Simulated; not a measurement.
A point defect in BP

Computed with DFT PBE, scalar-relativistic, plane waves, PAW. Run with 420 eV cutoff, 2×2×2 k-mesh, shifted by half a step, Gaussian smearing of 0.01 eV, collinear spin.

Host crystal, relaxed:

```xyz
2
Lattice="0.0000 2.2741 2.2741 2.2741 0.0000 2.2741 2.2741 2.2741 0.0000" Properties=species:S:1:pos:R:3 pbc="T T T"
B     0.0000    0.0000    0.0000
P     1.1370    1.1370    1.1370
```

Supercell of 32 atoms, rows in host cell vectors: 1 -3 1; -3 1 1; 1 1 -3. Atoms relax at the host's cell, keeping the symmetry that the supercell leaves at the site. The cell is small, so energies carry finite-size errors of tenths of an eV. The host's Kohn–Sham gap is 1.25 eV. Atoms are taken from and returned to the elements' standard states. Charged cells are corrected for image charges with the computed static dielectric tensor (mean 9.3) and aligned with the host's potential at far atoms (alignment terms reach 0.54 eV; the program doubts the alignment in some charges, where it is up to 0.54 eV). No band-filling term is added, and the Fermi level counts from the host's valence band top.

The defect is a foreign atom on a B site at (0.000, 0.000, 0.000) of the host cell.

| charge | E_f at the valence band top (eV) | over the neutral state (eV) | moment (μB) | largest move (Å) | atoms near the site |
| --- | --- | --- | --- | --- | --- |
| +1 | 2.58 | -0.03 | 1.00 | 0.15 | 4 P at 2.12 Å |
| 0 | 2.61 | 0.00 | 2.00 | 0.15 | 4 P at 2.12 Å |
| -1 | 3.23 | 0.62 | 3.00 | 0.14 | 4 P at 2.11 Å |

Among the charges computed the stable one is +1 at the valence band top, changing to 0 at 0.03 eV, changing to -1 at 0.62 eV. In charge +1, 0 the cell has partly filled bands: a level of the defect may be part filled, the carrier may sit in the host's bands, or levels may cross between the k points, so transitions that involve it are doubtful.

Q: Which element is it? Judge by the nearest distance in charge 0 and covalent radii.
A. Cd
B. Re
C. Co
D. Sb
E. Zr

A: C. The nearest neighbour is P at 2.12 Å, and the summed covalent radii with P are 2.51 Å for Cd, 2.33 Å for Co, 2.58 Å for Re, 2.46 Å for Sb, 2.82 Å for Zr, so Co fits best. Bonds can miss such sums by a tenth of an ångström or more.

Cost: 7 of the runs behind this (inputs of 2 to 32 atoms) took 0.82 to 47 s of wall time each (median 36 s), on 1 to 8 threads of Arm Neoverse V1 or Arm Neoverse V2 (where recorded). For example: PBE single point, 1.7 s on 4 threads; PBE relaxation (3 runs), 36 to 47 s each on 4 threads. Launch command of the longest: `dft run input.yaml --threads 4 --pin off --max-ram 6144MiB --backend cpu --events-out ev --progress --plain --runs-dir out`. This isn't a like-for-like benchmark. Some machines were shared, and the program was a development build.
